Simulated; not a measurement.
**La₂CN₃Cl, one structure, two calculations**

Cell: a computed structure from the Materials Project (it need not be an observed phase), its atoms then relaxed with PBE in this cell.

```cif
data_La2CN3Cl
_symmetry_space_group_name_H-M 'Cmmm'
_symmetry_Int_Tables_number 65
_cell_length_a 9.6661
_cell_length_b 13.4743
_cell_length_c 3.9593
_cell_angle_alpha 90.000
_cell_angle_beta 90.000
_cell_angle_gamma 90.000
loop_
_atom_site_label
_atom_site_type_symbol
_atom_site_symmetry_multiplicity
_atom_site_Wyckoff_symbol
_atom_site_fract_x
_atom_site_fract_y
_atom_site_fract_z
La1 La 4 h 0.7873 0.0000 0.5000
La2 La 4 i 0.5000 0.8621 0.0000
C C 4 f 0.2500 0.2500 0.5000
N7 N 4 g 0.3446 0.0000 0.0000
N9 N 8 q 0.3275 0.1772 0.5000
Cl Cl 4 i 0.5000 0.3782 0.0000
```

One atom of each set is listed; the run and its k-mesh use a cell of 14 atoms with edges of 8.29, 8.29, 3.96 Å.

First run. The numbers come from a DFT calculation (PBE, plane waves and PAW, scalar-relativistic, 420 eV cutoff, Γ-centred 4×4×7 k-points, Fermi–Dirac smearing 0.02 eV).

| site | V_zz (10²¹ V/m²) | η |
| --- | --- | --- |
| La1 | -15.75 | 0.31 |
| La2 | -9.07 | 0.59 |
| C | -3.48 | 0.06 |
| N7 | 0.82 | 0.11 |
| N9 | 1.47 | 0.32 |
| Cl | 1.35 | 0.00 |

Second run. The same atoms and settings, except that the functional is r2SCAN and the cutoff is 500 eV.

Q: Given the first result, estimate the second.

A: 

```json
{"site": "La1", "V_zz": "-15.46", "η": "0.36", "change of V_zz": "+0.29"}
{"site": "La2", "V_zz": "-9.31", "η": "0.53", "change of V_zz": "-0.24"}
{"site": "C", "V_zz": "-3.96", "η": "0.05", "change of V_zz": "-0.48"}
{"site": "N7", "V_zz": "0.91", "η": "0.15", "change of V_zz": "+0.09"}
{"site": "N9", "V_zz": "1.67", "η": "0.29", "change of V_zz": "+0.20"}
{"site": "Cl", "V_zz": "1.52", "η": "0.26", "change of V_zz": "+0.17"}
```

The largest change of V_zz is on C, from -3.48 to -3.96. In per cent, |V_zz| changes by -2 to +3 on La, +14 on C, +12 to +13 on N, +12 on Cl (all sites that start above 0.5). Where |V_zz| stays above 0.1, η moves most on Cl, from 0.00 to 0.26.

Without spin–orbit coupling (the program notes it for La) the gradients can shift by some per cent, and by up to a factor of two, as the program warns.
For the second run: The largest force is 0.7 eV/Å, so the atoms aren't at the calculated equilibrium and relaxing them would move these values.

Run times: of two timed runs behind this (inputs of 14 atoms), the shorter took 1.7 min of wall time and the longer 2 min, on one thread of Arm Neoverse V1. Launch command: `dft run input.yaml --threads 1 --pin off --max-ram 2560MiB --backend cpu --events-out ev --progress --plain --runs-dir out`. The hosts were shared, and the program was a development build.
